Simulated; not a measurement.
**Debugging a calculation of NbAs2**

Someone meant to compute NbAs2 with PBE, plane waves and PAW and wrote this input.

```yaml
crystal:
  lattice:
    - [4.6785, -1.69115, 0.0]
    - [4.6785, 1.69115, 0.0]
    - [-3.83223, 0.0, 6.78449]
  atoms:
    - { symbol: Nb, position: [0.8444, 0.8444, 0.3044] }
    - { symbol: Nb, position: [0.1556, 0.1556, 0.6956], spin: 2.0 }
    - { symbol: As, position: [0.0729, 0.2069, 0.0257] }
    - { symbol: As, position: [0.7931, 0.9271, 0.9743] }
    - { symbol: As, position: [0.6068, 0.5828, 0.3928] }
    - { symbol: As, position: [0.4172, 0.3932, 0.6072] }
basis:
  ecutwfc: 420
kpoints:
  mp_grid: { grid: [12, 12, 6] }
hamiltonian:
  xc: pbe
scf:
  occupations: { method: gaussian, width: 0.1 }
output:
  forces: true
  stress: true
  eigenvalues: true
  populations: true
magnetization:
  spin_polarized: false
```

Command:

```bash
dft run input.yaml --threads 1 --pin off --max-ram 2560MiB --backend cpu --events-out ev --progress --plain --runs-dir out
```

From the log:

```text
Error: inconsistent input (magnetization.spin_polarized): false but per-atom `spin:`, `per_species`, `initial_magnetization`, `magnetic_field`, or `spin_locking` is set
```

Problem. Why did this happen?

Solution. The fault is starting moments without spin polarisation. Moments need two spin channels. The cure is the moments removed, as this run is meant to be without spin (a magnetic crystal would need spin polarisation switched on instead).

Mended input, as a difference:

```diff
 crystal:
   atoms:
-    - { symbol: Nb, position: [0.1556, 0.1556, 0.6956], spin: 2.0 }
+    - { symbol: Nb, position: [0.1556, 0.1556, 0.6956] }
-magnetization:
-  spin_polarized: false
```

With the mended input the run converges and gives no gap, a largest force of 1.049 eV/Å.

The mended run took 4.7 min on 1 thread of Intel(R) Xeon(R) Processor @ 2.50GHz (Skylake/Cascade Lake), on a shared host, peak memory 1.1 GiB.